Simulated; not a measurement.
## Band structure of Cs₃Bi

```yaml
crystal:
  lattice:
    - [0.00000, 4.69659, 4.69659]
    - [4.69659, 0.00000, 4.69659]
    - [4.69659, 4.69659, 0.00000]
  atoms:
    - { symbol: Cs, position: [0.25000, 0.25000, 0.25000] }
    - { symbol: Cs, position: [0.75000, 0.75000, 0.75000] }
    - { symbol: Cs, position: [0.50000, 0.50000, 0.50000] }
    - { symbol: Bi, position: [0.00000, 0.00000, 0.00000] }
```

Atom numbers follow the list: Cs1, Cs2, Cs3, Bi4.

The cell is the one relaxed in the Materials Project (mp-635413), not relaxed further here; entries there can be hypothetical.

No spin–orbit coupling, which matters for the heavy atoms here.

Computed with DFT, r2SCAN, all-electron LAPW, scalar-relativistic.

Numerical set-up: a Γ-centred 8×8×8 k mesh, Fermi–Dirac smearing of 0.03 eV, basis error target 0.5 meV/atom, no spin polarisation.

Points in fractions of the reciprocal vectors of this cell: Γ (0, 0, 0), X (0.5, 0, 0.5), U (0.625, 0.25, 0.625), K (0.375, 0.375, 0.75), L (0.5, 0.5, 0.5), W (0.5, 0.25, 0.75). The path joins them by straight lines in the order Γ–X–U–K–Γ–L–W–X; legs that retrace an earlier one aren't tabulated. Energies are in eV from the top of the valence band.

(1) List the levels at L between -20 and 4 eV.

(2) List the levels at Γ between -20 and 4 eV.

(3) List the levels at X between -20 and 4 eV.

(4) What is the band gap?

## Answers

(1) -11.01, -11.01 (×2), -10.01, -9.98 (×3), -9.80 (×2), -8.83, -0.76, -0.43 (×2), 2.58, 2.82 (×2), 3.01, 3.31 (×2), 3.74.

(2) -10.95 (×3), -10.08 (×3), -9.75 (×3), -9.11, -0.37 (×3), 0.78, 1.44 (×2), 3.36 (×3).

(3) -11.08 (×2), -10.88, -10.36, -9.87 (×2), -9.81 (×2), -9.78, -8.81, -0.79, 0.00 (×2), 1.46, 1.70, 2.79, 2.95 (×2), 3.06, 3.16.

(4) 0.78 eV, indirect from X (0.5, 0, 0.5) to Γ.

Timing: the run behind this (4 atoms in its input) took 52 s of wall time on one thread of Intel Xeon 6975P-C (Granite Rapids), with a peak memory of 0.67 GiB. Launch command: `dft run input.yaml --threads 1 --pin off --max-ram 4096MiB --backend cpu --events-out ev --progress --plain --runs-dir out`. The host was shared, and the program was a development build.
